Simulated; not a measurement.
**MgRh: sound and stiffness along [100], [110] and [111]**

Computed with an electronic-structure code, DFT PBEsol, scalar-relativistic, plane waves, PAW. Plane waves to 420 eV; Γ-centred k mesh 14×14×14; Fermi-Dirac smearing of 0.15 eV. No spin polarisation.

Equilibrium structure at this level:
Space group Pm-3m (No. 221). a = 3.085 Å, b = 3.085 Å, c = 3.085 Å, α = 90.00°, β = 90.00°, γ = 90.00°
| atom | site | symmetry | x | y | z |
| --- | --- | --- | --- | --- | --- |
| Mg | 1a | m-3m | 0.0000 | 0.0000 | 0.0000 |
| Rh | 1b | m-3m | 0.5000 | 0.5000 | 0.5000 |

In a metal, frequencies and elastic constants depend on the k mesh and the smearing, soft modes and shear constants most.

With ions relaxed, on the cubic axes: C11 = 178.2, C12 = 99.8, C44 = 82.5 GPa. The density is 7.192 g/cm³.

Question: Is the crystal stable against strain, and how anisotropic is it?

Answer: Born's conditions hold: C11 + 2C12 = 377.8, C11 − C12 = 78.3 and C44 = 82.5 GPa are all positive. B = (C11 + 2C12)/3 = 125.9 GPa. The two shear moduli are C44 and C′ = (C11 − C12)/2 = 39.2 GPa, so Zener's ratio is A = C44/C′ = 2.11: the tetragonal shear C′ is the soft one, as in many fcc and bcc metals and zincblende crystals. The Cauchy pressure C12 − C44 is 17.3 GPa; it would vanish for pair forces between atoms on inversion centres at zero pressure, and a positive value is usual with metallic or many-body binding.

Question: Give the sound speeds along the three symmetry directions.

Answer: The Christoffel equation gives ρv² for each branch:
```csv
direction,branch,ρv²,GPa,v (m/s)
[100],L,C11,178.2,4977
[100],T (×2),C44,82.5,3386
[110],L,(C11 + C12 + 2C44)/2,221.5,5549
[110],"T, u ∥ [001]",C44,82.5,3386
[110],"T, u ∥ [1-10]",(C11 − C12)/2,39.2,2334
[111],L,(C11 + 2C12 + 4C44)/3,235.9,5727
[111],T (×2),(C11 − C12 + C44)/3,53.6,2730
```

Question: How does Young's modulus depend on direction?

Answer: Inverting gives S11 = 9.391, S12 = -3.372, S44 = 12.126 TPa⁻¹. Along a unit vector (l, m, n), 1/E = S11 − 2(S11 − S12 − S44/2)(l²m² + m²n² + n²l²), where the last bracket is 0, 1/4 and 1/3 for [100], [110] and [111]: E = 106, 166 and 203 GPa. With A > 1 the body diagonal is stiffest. For a film on (001), the biaxial modulus is C11 + C12 − 2C12²/C11 = 166 GPa and the normal strain is −2C12/C11 = -1.12 times the in-plane one.

Wall-clock times: PBEsol phonon run, 40 s; PBEsol elastic-constant run (2 atoms), 83 s. They ran on one thread of Arm Neoverse V1. Launch command: `dft run input.yaml --threads 1 --pin off --max-ram 3072MiB --backend cpu --events-out ev --progress --plain --runs-dir out`. The times give a sense of scale, and aren't a controlled comparison. The hosts were shared with other jobs. The program was a development build.
